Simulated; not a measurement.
## YPd3 (Pm-3m): electronic heat capacity and spin susceptibility from the density of states

These are results of an electronic-structure code, DFT r2SCAN, scalar-relativistic, plane waves, PAW, not measurements.

Cutoff 500 eV; k points 10×10×10 on the computed 4-atom cell (Γ-centred); Gaussian smearing, width 0.10 eV; no spin polarisation.

Relaxed cell: Pm-3m, a = 4.095 Å, b = 4.095 Å, c = 4.095 Å, α = 90.00°, β = 90.00°, γ = 90.00°, 4 atoms in the primitive cell. Whether it is the stable form of this composition wasn't checked.

The density of states at the Fermi level is 1.147 states/eV in the cell of 4 atoms (1 formula unit; both spins, tetrahedra on a 15×15×15 mesh).

What Sommerfeld coefficient and Pauli susceptibility does this give?

Per formula unit N(E_F) = 1.147 states/eV. γ = (π²/3) k_B² N(E_F) N_A = 2.357 mJ/(mol K²) per state/eV, so γ = 2.7 mJ/(mol K²), a mole of formula units. χ_P = μ_B² N(E_F) N_A = 3.23×10⁻⁵ emu/mol per state/eV gives 3.7×10⁻⁵ emu/mol. This is the bare band result: a measured γ of the same phase is as a rule larger by a factor 1 + λ from phonons and spin fluctuations, the spin part of χ is larger by the Stoner factor, and a measured χ also holds orbital and core terms. N(E_F) at one energy is sensitive to the mesh where the density of states has sharp peaks.

Cost: 1 run of about 1 core-minutes, on Arm Neoverse V1 (shared hosts).